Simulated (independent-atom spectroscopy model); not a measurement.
Calculated for a thin film: kinematic factor at the mean atomic weight, Rutherford cross section in the laboratory frame with L'Ecuyer screening, area = atoms × cross section. Energy loss, isotope splitting and nuclear resonances are left out, resolution is ideal, and atoms about as light as the ion give no peak. Conditions: 1 MeV ⁴He ions, scattering angle 150°.

Q: Which composition gives this spectrum?

```tsv
energy (keV)	relative intensity
616	19.3
876	100.0
```

In this model the signal per atom, relative to the largest, is 0.0964 for the peak at 616, 1.00 for the peak at 876.

A. Cd₃P₂
B. CdP₂
C. CdP₄
D. Cd₂P

A: B. Assignments: 616 P, 876 Cd. Intensity over signal per atom gives P 19.3/0.0964 ≈ 200, Cd 100.0/1.00 ≈ 100, in the ratio 2 : 1.
